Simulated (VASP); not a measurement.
**ZrCu under changes of volume**

One of the cells (17.550 Å³/atom); the others are scaled copies at fixed shape and fractional positions:

```
Zr Cu
1.0
     3.27421    0.00000    0.00000
     0.00000    3.27421    0.00000
     0.00000    0.00000    3.27421
Zr Cu
1 1
Direct
  0.50000 0.50000 0.50000
  0.00000 0.00000 0.00000
```

The cell comes from a database or a generator and needn't be the stable form of this composition.

```yaml
Program: VASP 6.6.1
Functional: r2SCAN
Potentials_or_basis: VASP PAW PBE potentials, release 64 (Zr_sv, Cu)
Cutoff: 520 eV
k_mesh: 8 × 8 × 8
Occupations: fermi-dirac, width 0.05 eV
Spin: no spin polarisation
```

```tsv
volume (Å³/atom)	energy over the lowest point (meV/atom)	pressure (GPa)
16.174	28.00	9.2
16.518	11.61	5.9
16.862	?	?
17.550	0.00	-2.1
17.895	6.49	-4.3
18.239	17.56	-6.2
```

Question: What does the run at 16.862 Å³/atom give?

Answer: Energy over the lowest point 1.89 meV/atom; pressure 3.0 GPa.

Worked out: A Birch-Murnaghan fit of order 3 (a polynomial in V^(-2/3)) to the other rows has its minimum at 17.26 Å³/atom with B0 = V·E''(V) = 124 GPa and B' = 4.2. It gives 1.93 meV/atom at 16.862 Å³/atom, against the run's 1.89, and -dE/dV = 3.1 GPa, against 3.0.

Energies are extrapolated to zero smearing.

Caveats: the PAW data sets were made with another functional, which shifts forces and pressure a little.

Timing: 6 timed runs behind this (r2SCAN equation of state; inputs of 2 atoms) needed 2.1 to 4 min of wall time each (median 2.6 min), on one MPI rank of AMD EPYC 7571. Launch command: `mpirun -np 1 vasp_std > vasp.out`. The hosts were shared, so the times are rough.
